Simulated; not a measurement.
# KLuS2: stiffness from a series of strains

```
CELL_PARAMETERS angstrom
1.97450 1.13998 7.29033
-1.97450 1.13998 7.29033
0.00000 -2.27996 7.29033
ATOMIC_POSITIONS crystal
K 0.00000 0.00000 0.00000
Lu 0.50000 0.50000 0.50000
S 0.23369 0.23369 0.23369
S 0.76631 0.76631 0.76631
```

Atoms are numbered in the order listed.

The cell comes from COD entry 2105802, which wasn't checked; take it as a given geometry.

Spin–orbit coupling is left out, though it moves levels of the heavy atoms by tenths of an eV or more.

Theory: DFT, LDA, all-electron LAPW, scalar-relativistic.

The runs use a Γ-centred 7×7×7 k mesh, Fermi–Dirac smearing of 0.01 eV, basis error target 1 meV/atom, no spin polarisation.

The strain is applied along the Cartesian axes of the cell as listed (γ is the engineering shear, twice εxy = εyz = εzx). Fractional coordinates are held (clamped ions).

σ is the change of stress from the unstrained cell, whose pressure is -3.84 GPa (positive in compression); in σ tension is positive, so slopes are stress–strain coefficients at that pressure.

Only quantities that a quadratic follows smoothly over the whole series are listed; rougher ones are left out.

```
      γ  σxy (GPa)  σyz (GPa)
-0.0200      -0.99      -0.89
 0.0000       0.00       0.00
 0.0100       0.46       0.41
 0.0200       0.89       0.81
```

Fit the series and read off the stiffness at zero strain.

Least-squares fits y = p0 + p1 x + p2 x² to the rows give σxy (GPa): p1 = 47, p2 = -130; σyz (GPa): p1 = 42.5, p2 = -95.

One run, at γ = -0.0100, is withheld. Predict its row.

The fits give -0.48, -0.44; the run gave -0.48, -0.43.

Timing: 5 timed runs behind this (inputs of 4 atoms) took 40 s to 2.6 min of wall time each (median 2.4 min), on one thread of AMD EPYC 7R43 (Zen 3) or Intel Xeon 6975P-C (Granite Rapids). Launch command: `dft run input.yaml --threads 1 --pin off --max-ram 4096MiB --backend cpu --events-out ev --progress --plain --runs-dir out`. The hosts were shared, so the times are rough. The program was a development build.
